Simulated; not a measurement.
Here is a calculation.

The input input.yaml:

```yaml
crystal:
  lattice:
    - [-2.4772904627, 2.4772904627, 3.6556712422]
    - [2.4772904627, -2.4772904627, 3.6556712422]
    - [2.4772904627, 2.4772904627, -3.6556712422]
  atoms:
    - { symbol: Si, position: [0.75, 0.25, 0.5] }
    - { symbol: Si, position: [0.0, 0.0, 0.0] }
    - { symbol: O, position: [0.875, 0.02821387, 0.65321387] }
    - { symbol: O, position: [0.77821387, 0.125, 0.15321387] }
    - { symbol: O, position: [0.97178613, 0.625, 0.84678613] }
    - { symbol: O, position: [0.375, 0.22178613, 0.34678613] }
hamiltonian:
  xc: r2scan
  pseudopotentials: { kind: paw }
kpoints:
  mp_grid: { grid: [8, 8, 8] }
scf:
  occupations: { method: fermi_dirac, width: 0.05 }
output:
  forces: true
  stress: true
  eigenvalues: true
relax:
  f_tol: 0.01
  max_steps: 40
  cell: { stress_tol: 0.05 }
```

Potentials or basis: built-in PAW.

The run is started by

```console
$ dft run input.yaml --threads 2 --pin off --max-ram 5632MiB --backend cpu --events-out ev --progress --plain --runs-dir out
```

**Question.** Estimate the band gap on the k mesh.

**Answer.** 6.55 eV, direct.

Forces on the atoms (eV/Å):
```
Si   0.000  0.000  0.000
Si   0.000  0.000  0.000
O   -0.006  0.000  0.000
O    0.000 -0.006  0.000
O    0.000  0.006  0.000
O    0.006  0.000  0.000
```

Caveat: the plane-wave basis is chosen anew once the cell has moved, so the energies of steps on either side of that aren't comparable; the PAW data sets come from PBE, with cores solved anew for the run's functional, which leaves a small shift of forces and pressure. A k mesh can miss the band edges.
